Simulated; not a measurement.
butane on a (111) slab of CaF2 (Fm-3m (No. 225)), 9 planes, outer planes F (top) and F (bottom), 1 a cell of 51.8 Å², relaxed and still whole (its atoms last):

```yaml
crystal:
  lattice:
    - [7.73478, 0.00000, 0.00000]
    - [-3.86739, 6.69852, 0.00000]
    - [0.00000, 0.00000, 27.70648]
  atoms:
    - { symbol: F, position: [0.50000, 0.50000, 0.28874] }
    - { symbol: F, position: [0.50000, 0.00000, 0.28874] }
    - { symbol: F, position: [0.00000, 0.50000, 0.28874] }
    - { symbol: F, position: [0.00000, 0.00000, 0.28874] }
    - { symbol: Ca, position: [0.33333, 0.16667, 0.31723] }
    - { symbol: Ca, position: [0.33333, 0.66667, 0.31723] }
    - { symbol: Ca, position: [0.83333, 0.16667, 0.31723] }
    - { symbol: Ca, position: [0.83333, 0.66667, 0.31723] }
    - { symbol: F, position: [0.66667, 0.33333, 0.34573] }
    - { symbol: F, position: [0.66667, 0.83333, 0.34573] }
    - { symbol: F, position: [0.16667, 0.33333, 0.34573] }
    - { symbol: F, position: [0.16667, 0.83333, 0.34573] }
    - { symbol: F, position: [0.83333, 0.66667, 0.40271] }
    - { symbol: F, position: [0.83333, 0.16667, 0.40271] }
    - { symbol: F, position: [0.33333, 0.66667, 0.40271] }
    - { symbol: F, position: [0.33333, 0.16667, 0.40271] }
    - { symbol: Ca, position: [0.66652, 0.33317, 0.43131] }
    - { symbol: Ca, position: [0.66650, 0.83335, 0.43133] }
    - { symbol: Ca, position: [0.16677, 0.33335, 0.43118] }
    - { symbol: Ca, position: [0.16689, 0.83341, 0.43126] }
    - { symbol: F, position: [0.99976, 0.49972, 0.46008] }
    - { symbol: F, position: [0.99995, 0.00000, 0.46014] }
    - { symbol: F, position: [0.50011, 0.49993, 0.46022] }
    - { symbol: F, position: [0.50021, 0.00031, 0.45993] }
    - { symbol: F, position: [0.16833, 0.83356, 0.51614] }
    - { symbol: F, position: [0.16690, 0.33367, 0.51630] }
    - { symbol: F, position: [0.66540, 0.83390, 0.51636] }
    - { symbol: F, position: [0.66605, 0.33202, 0.51649] }
    - { symbol: Ca, position: [0.00031, 0.49966, 0.54492] }
    - { symbol: Ca, position: [0.00035, 0.00043, 0.54497] }
    - { symbol: Ca, position: [0.49939, 0.49946, 0.54530] }
    - { symbol: Ca, position: [0.49989, 0.99987, 0.54535] }
    - { symbol: F, position: [0.33285, 0.66650, 0.57506] }
    - { symbol: F, position: [0.33226, 0.16534, 0.57470] }
    - { symbol: F, position: [0.83428, 0.66820, 0.57267] }
    - { symbol: F, position: [0.83397, 0.16688, 0.57504] }
    - { symbol: C, position: [0.47937, 0.45659, 0.67960] }
    - { symbol: C, position: [0.69058, 0.48761, 0.68050] }
    - { symbol: C, position: [0.85132, 0.70455, 0.68968] }
    - { symbol: C, position: [0.06369, 0.73949, 0.68747] }
    - { symbol: H, position: [0.46613, 0.55606, 0.65326] }
    - { symbol: H, position: [0.36807, 0.30238, 0.67015] }
    - { symbol: H, position: [0.43829, 0.49074, 0.71486] }
    - { symbol: H, position: [0.72249, 0.43924, 0.64588] }
    - { symbol: H, position: [0.70079, 0.39120, 0.70830] }
    - { symbol: H, position: [0.82494, 0.75167, 0.72516] }
    - { symbol: H, position: [0.83398, 0.79979, 0.66281] }
    - { symbol: H, position: [0.09650, 0.70009, 0.65183] }
    - { symbol: H, position: [0.17529, 0.89665, 0.69419] }
    - { symbol: H, position: [0.08690, 0.64847, 0.71436] }
```

All numbers below come from DFT PBE+D3(BJ), scalar-relativistic, plane waves, PAW. Settings: cutoff 420 eV, Γ-centred mesh 3×3×1 on the computed 50-atom cell, Gaussian smearing of 0.05 eV; no spin polarisation. The cell repeats along c with a dipole correction in the vacuum.

It binds with 0.37 eV a molecule against the clean slab and the free molecule (no zero-point or thermal terms); its shortest contact is H–F 2.54 Å. Take first-order desorption with no barrier to adsorption, no reaction on the face and an assumed prefactor of 10^13 s⁻¹.

**Question.** How long does a molecule stay at 573 K?

**Answer.** τ = ν⁻¹·exp(E/k_BT) with k_BT = 0.0494 eV: E/k_BT = 7.5, so τ ≈ 2×10^-10 s. At about one hit a site a second (10⁻⁶ mbar) the coverage is near τ × 1 s⁻¹, so a layer needs more than atmospheric pressure.

**Question.** Where does its peak lie in a desorption experiment heated at 1 K/s?

**Answer.** The peak obeys E/(k_B·T_p²) = (ν/β)·exp(−E/k_BT_p). Solving gives T_p ≈ 137 K (E/k_BT_p = 31.4). An error of 0.1 eV in E moves it by about 37 K, and larger molecules have larger prefactors, which lowers it.

**Question.** Is this physisorption or chemisorption?

**Answer.** The tightest contact, H–Ca 3.05 Å, is 1.47 times the sum of covalent radii, and deformation and lateral interaction add up to -0.04 eV; under 0.01 e cross the plane between them. This is physisorption.

Wall times, where recorded: PBE+D3(BJ) cell relaxation (3 atoms), 1.7 s; PBE+D3(BJ) single point (3 runs, 14 to 50 atoms), 7.4 to 58 s each; PBE+D3(BJ) relaxation (4 runs, 14 to 50 atoms), 15 s to 21 min each. They ran on 4 threads of Arm Neoverse V2 or Intel Xeon Platinum 8259CL (Skylake/Cascade Lake). Launch command of the longest: `dft run input.yaml --threads 4 --pin off --max-ram 10240MiB --backend cpu --events-out ev --progress --plain --runs-dir out`. The times give a sense of scale, and aren't a controlled comparison. The hosts were shared, so the times are rough. The program was a development build.
